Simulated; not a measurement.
O-17 NMR of the central transition in Bi2TeO6

Cell: a computed structure from the Materials Project (it need not be an observed phase).

Space group Cmce (No. 64); a = 5.3722, b = 16.6139, c = 5.3831 Å.

| site | Wyckoff | site symmetry | x | y | z |
| --- | --- | --- | --- | --- | --- |
| Bi | 8f | m.. | 0.5000 | 0.1726 | 0.0114 |
| Te | 4a | 2/m.. | 0.5000 | 0.0000 | 0.5000 |
| O7 | 8f | m.. | 0.5000 | 0.1096 | 0.4223 |
| O11 | 8e | .2. | 0.7500 | 0.9719 | 0.2500 |
| O13 | 8e | .2. | 0.2500 | 0.7511 | 0.7500 |

One atom of each set is listed; the run and its k-mesh use a cell of 18 atoms with edges of 8.73, 8.73, 5.38 Å.

The numbers come from a DFT calculation (r2SCAN, plane waves and PAW, scalar-relativistic, 500 eV cutoff, Γ-centred 5×5×5 k-points, Fermi–Dirac smearing 0.02 eV).

O-17 has I = 5/2 and Q = -25.58 mb (Pyykkö 2018); at 9.4 T its Larmor frequency is ν₀ = 54.3 MHz. Only the quadrupole interaction is simulated: positions count from each site's isotropic chemical shift, and J coupling is left out, as are shift anisotropy and dipolar coupling, which fast spinning averages.

(1) What does the O-17 spectrum (fast magic-angle spinning) show for each site?

Results:

(1) 

```tsv
site	first shell	C_Q (MHz)	η	P_Q (MHz)	δ_QIS (ppm)	breadth (kHz)
O7	1 Te at 1.87 Å; also 4 Bi at 2.45–3.34 Å	-8.40	0.02	8.40	-144	16.8
O11	2 Te at 1.96 Å, angle 152°; also 2 Bi at 3.09 Å	-9.35	0.25	9.44	-182	22.4
O13	4 Bi at 2.25–2.34 Å	1.41	0.23	1.42	-4.14	0.509
```

δ_QIS = −(ν_Q²/30ν₀²)[I(I+1) − 3/4](1 + η²/3) × 10⁶ ppm with ν_Q = 3|C_Q|/[2I(2I−1)]; it falls as 1/B₀² in ppm, and the breadth as 1/B₀ in kHz.

The broadest static pattern spans 61 kHz. The table holds for spinning faster than that; slower spinning leaves sidebands.

At O7 V_zz points along its bond to Te (within 3°). At O11 V_zz runs parallel to the line that joins its two neighbours (within 2°).

Without spin–orbit coupling the gradients at and beside Bi and Te can be off by some per cent, at some sites by more.

The run took 2 min of wall time (2 min of CPU time) and 1.5 GiB at its peak, on 1 thread of Arm Neoverse V2 (aarch64; 8 cores open to the job, memory cap 2.5 GiB, no GPU), a shared host with a load of 1.1 a core.
